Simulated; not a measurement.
## In2Au: the effect of target pressure

In2Au:

```
CELL_PARAMETERS angstrom
0.00000 3.25100 3.25100
3.25100 0.00000 3.25100
3.25100 3.25100 0.00000
ATOMIC_POSITIONS crystal
Au 0.00000 0.00000 0.00000
In 0.75000 0.75000 0.75000
In 0.25000 0.25000 0.25000
```

Alike in all runs:

- Program: an electronic-structure code
- Task: relaxation of cell and atoms
- Functional: PBEsol
- Potentials or basis: all-electron LAPW, scalar-relativistic
- Basis error allowed: 0.002 eV/atom
- k mesh: 7 × 7 × 7
- Occupations: fermi-dirac, width 0.05 eV
- Spin: no spin polarisation

Each run relaxes the cell or the atoms first.

```csv
target pressure,relaxed volume (Å³/atom)
0 GPa,23.46
5 GPa,21.95
10 GPa,?
20 GPa,19.62
30 GPa,18.67
```

**Question.** What does the run with target pressure 10 GPa give?

**Answer.** Relaxed volume 20.96 Å³/atom.

Worked out: In Murnaghan's law V^(-B') rises as a straight line in P. The other rows fit best with B' = 5.9, V0 = 23.46 Å³/atom and B0 = 62 GPa, which gives 20.96 Å³/atom at 10 GPa, against the run's 20.96.

Caveats: the volume moved by over 15 % (some runs).

Time and hardware: 5 timed runs behind this (PBEsol cell relaxation; inputs of 3 atoms) took 21 to 31 s of wall time each (median 27 s), on 2 threads of Arm Neoverse V2. The hosts were shared with other jobs. The program was a development build.
